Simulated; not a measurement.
Crystal: LuAs.

```xyz
2
Lattice="0.0000 2.8382 2.8382 2.8382 0.0000 2.8382 2.8382 2.8382 0.0000" Properties=species:S:1:pos:R:3 pbc="T T T"
Lu    2.8382    2.8382    2.8382
As    0.0000    0.0000    0.0000
```

The cell is a database's computed one.

Base run:

```yaml
Program: an electronic-structure code
Functional: PBEsol
Potentials_or_basis: all-electron LAPW, scalar-relativistic
Cutoff: 244 eV
Density_cutoff: 977 eV
Basis_error_allowed: 0.001 eV/atom
k_mesh: 8 × 8 × 8
Occupations: fermi-dirac, width 0.05 eV
Spin: no spin polarisation
```

Its results: pressure -2.8 GPa.

After a change of settings the same cell gave: pressure 4.7 GPa. Which change was it?
A. potentials or basis from all-electron LAPW, scalar-relativistic to all-electron LAPW, inner shells corrected to Dirac's equation
B. potentials or basis from all-electron LAPW, scalar-relativistic to all-electron LAPW, non-relativistic
C. functional from PBEsol to LDA
D. functional from PBEsol to BLYP

D.

BLYP binds less tightly than PBEsol, so the same cell stands under more pressure.

Not every run made on this cell is shown here.

Wall time of the runs with 2 atoms in the input: PBEsol single point (2 runs), 12 s each; PBEsol band structure (3 runs), 16 to 23 s each; LDA band structure, 18 s; BLYP band structure, 20 s. They ran on one thread of various AMD EPYC and Arm Neoverse processors. This isn't a like-for-like benchmark. The hosts were shared, and the program was a development build.
